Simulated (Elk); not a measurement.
# Ca in Elk: convergence with rgkmax

The system is Ca.

```
Ca
1.0
    -2.24000    2.24000    2.24000
     2.24000   -2.24000    2.24000
     2.24000    2.24000   -2.24000
Ca
1
Direct
  0.00000 0.00000 0.00000
```

This isn't the form of Ca at room conditions, which is fcc.

```yaml
Program: Elk 11.2.3 (patched build)
Task: convergence study
Functional: PBE
Potentials_or_basis: APW+lo
rgkmax: 4
k_mesh: 8 × 8 × 8
Occupations: fermi-dirac, width 0.05 eV
Spin: no spin polarisation
```

These are the settings of the first run; the series varies rgkmax, with any setting tied to it.

Hardware: 4 threads of Arm Neoverse V2, on a shared host.

```tsv
rgkmax	energy less the tightest run, at zero smearing (meV/atom)	SCF cycles	CPU time (s)	peak memory (GiB)
4	4307.83	14	4.4	0.08
5	1308.35	14	4.6	0.08
6	336.40	14	5.2	0.08
7	76.99	14	6.1	0.08
8	16.01	15	8.1	0.08
9	3.14	15	12	0.1
10	0.47	15	17	0.1
11	0.00	15	28	0.14
```

Against the tightest run, the energy stays within 1 meV/atom from 10 on. The tightest run that finished is the yardstick and may itself not be fully converged.

Caveat, for the tightest run too: the cell was measured hot, at 740 K.
